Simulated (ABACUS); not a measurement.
ThS:

```
Th S
1.0
     0.00000    2.84100    2.84100
     2.84100    0.00000    2.84100
     2.84100    2.84100    0.00000
Th S
1 1
Direct
  0.00000 0.00000 0.00000
  0.50000 0.50000 0.50000
```

* Program: ABACUS 3.10.1
* Task: single point
* Functional: PBE
* Potentials or basis: PseudoDojo NC SR 0.4.1 PBE standard, unnamed-code NC actinides
* Cutoff: 952 eV
* Density cutoff: 3810 eV
* Basis: plane waves
* k mesh: 8 × 8 × 8
* Occupations: fermi-dirac, width 0.05 eV
* Spin: no spin polarisation

On this cell: pressure 2.4 GPa; largest force zero by symmetry; band gap on the k mesh none (metal or under the smearing width).

The same run follows on a disturbed copy (atoms moved at random, drawn with an rms of 0.05 Å):

```xyz
2
Lattice="0.0000 2.8410 2.8410 2.8410 0.0000 2.8410 2.8410 2.8410 0.0000" Properties=species:S:1:pos:R:3 pbc="T T T"
Th   -0.0216   -0.0645    0.0067
S     2.8125    2.8644    2.8624
```

What does the disturbed cell give?

The energy (extrapolated to zero smearing) moves by +17.0 meV/atom; pressure 2.8 GPa; largest force 0.767 eV/Å; band gap on the k mesh none (metal or under the smearing width).

Forces on the atoms (eV/Å):
```
Th  -0.058  0.755  0.124
S    0.058 -0.755 -0.124
```

Stress tensor (GPa, compression positive):
```
 2.48  0.04  0.01
 0.04  3.44 -0.08
 0.01 -0.08  2.50
```

Caveats: there are fewer bands than atomic start orbitals, so a level may be missed at k points of high symmetry; spin-orbit coupling is left out, which moves the levels of the heavy elements.

Of two timed runs behind this (PBE single point; inputs of 2 atoms), the shorter took 8.2 s of wall time and the longer 67 s, on 4 MPI ranks of Intel Xeon 6975P-C (Granite Rapids). Launch command: `OMP_NUM_THREADS=1 mpirun -np 4 abacus > log`. The hosts were shared, so the times are rough.
